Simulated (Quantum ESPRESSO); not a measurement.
# GeSe under changes of volume

One of the cells (22.567 Å³/atom); the others are scaled copies at fixed shape and fractional positions:

```xyz
8
Lattice="10.7900 0.0000 0.0000 0.0000 3.8200 0.0000 0.0000 0.0000 4.3800" Properties=species:S:1:pos:R:3 pbc="T T T"
Se    1.5969    0.9550    2.2031
Se    6.9919    0.9550    4.3669
Se    3.7981    2.8650    0.0131
Se    9.1931    2.8650    2.1769
Ge    9.4844    0.9550    0.4643
Ge    4.0894    0.9550    1.7257
Ge    6.7006    2.8650    2.6543
Ge    1.3056    2.8650    3.9157
```

```yaml
Program: Quantum ESPRESSO 7.5
Functional: PBE
Potentials_or_basis: SSSP 1.3 efficiency PBE
Cutoff: 748 eV
Density_cutoff: 5987 eV
k_mesh: 3 × 7 × 6
Occupations: fermi-dirac, width 0.05 eV
Spin: no spin polarisation
```

```csv
volume (Å³/atom),energy over the lowest point (meV/atom),pressure (GPa),gap on the mesh (eV),largest force (eV/Å)
21.213,57.41,7.9,0.49,0.658
21.664,37.70,6.1,0.54,0.495
22.115,22.60,4.6,0.59,0.356
22.567,11.66,3.2,0.63,0.257
23.018,4.48,1.9,0.68,0.180
23.469,?,?,?,?
23.921,0.00,-0.3,0.75,0.219
```

What does the run at 23.469 Å³/atom give?

Energy over the lowest point 0.70 meV/atom; pressure 0.8 GPa; gap on the mesh 0.72 eV; largest force 0.146 eV/Å.

Worked out: A Birch-Murnaghan fit of order 3 (a polynomial in V^(-2/3)) to the other rows has its minimum at 23.80 Å³/atom with B0 = V·E''(V) = 53 GPa and B' = 4.3 at fixed shape and positions, which overstates the stiffness. It gives 0.71 meV/atom at 23.469 Å³/atom, against the run's 0.70, and -dE/dV = 0.8 GPa, against 0.8. A straight line through the other rows of the gap, of slope 2.18 eV per unit of ln V, gives 0.71 eV, against the run's 0.72.

Energies are extrapolated to zero smearing.

Caveats: an odd mesh through Γ misses points on the zone boundary, where band edges often lie. Spin-orbit coupling on Ge, Se is left out.

Cost: 7 timed runs behind this (PBE single point; inputs of 8 atoms) took 2.1 to 2.3 min of wall time each (median 2.2 min), on 2 MPI ranks of Intel Xeon Platinum 8488C (Sapphire Rapids). Launch command: `OMP_NUM_THREADS=1 mpirun -n 2 pw.x -nk 2 -in pw.in > pw.out`. The hosts were shared with other jobs, which can slow a run.
